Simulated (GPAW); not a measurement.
Here is a GPAW 26.7.0 calculation.

File run.py:

```python
from ase import Atoms
from ase.filters import FrechetCellFilter
from ase.io import write
from ase.optimize import BFGS
from gpaw import GPAW, PW, setup_paths

setup_paths.insert(0, '.')

atoms = Atoms(['Nb'],
              cell=[[-1.66395, 1.66395, 1.66395],
                    [1.66395, -1.66395, 1.66395],
                    [1.66395, 1.66395, -1.66395]],
              scaled_positions=[[0.0, 0.0, 0.0]],
              pbc=True)

calc = GPAW(mode=PW(600),
            xc='PBEsol',
            kpts={'size': (11, 11, 11), 'gamma': True},
            occupations={'name': 'fermi-dirac', 'width': 0.05},
            nbands=15,
            convergence={'density': 1e-05, 'forces': 0.0001},
            maxiter=150,
            txt='gpaw.txt')
atoms.calc = calc
opt = BFGS(FrechetCellFilter(atoms), trajectory='relax.traj', logfile='-')
done = opt.run(fmax=0.02, steps=60)
calc.write('gs.gpw')
write('result.traj', atoms)
print('Converged:', done)
print('Cell:', atoms.cell.cellpar().round(4))
print('Volume:', round(atoms.get_volume(), 4))
print(atoms.get_scaled_positions().round(5))
```

Potentials or basis: PAW data sets generated in the run's folder for this functional, pw.

Run with:

```console
$ gpaw-setup -f PBEsol Nb
$ OMP_NUM_THREADS=1 python run.py
```

Predict the band gap on the k mesh.

none (metal or under the smearing width).

Estimate the space group after relaxing (to 0.05 Å).

Im-3m (No. 229).

Step by step:
| step | energy change (eV) | largest force (eV/Å) | pressure (GPa) | volume (Å³) |
| --- | --- | --- | --- | --- |
| 1 | 0.0000 | 0.0000 | -8.45 | 18.43 |
| 2 | -0.0234 | 0.0000 | -1.61 | 17.68 |
| 3 | -0.0240 | 0.0000 | 0.04 | 17.51 |

Caveat: the real-space grid changes only in steps as the cell moves.

Cost: the PBEsol cell relaxation behind this needed 44 s on one thread of Intel Xeon Platinum 8375C (Ice Lake). The host was shared, so the time is rough.
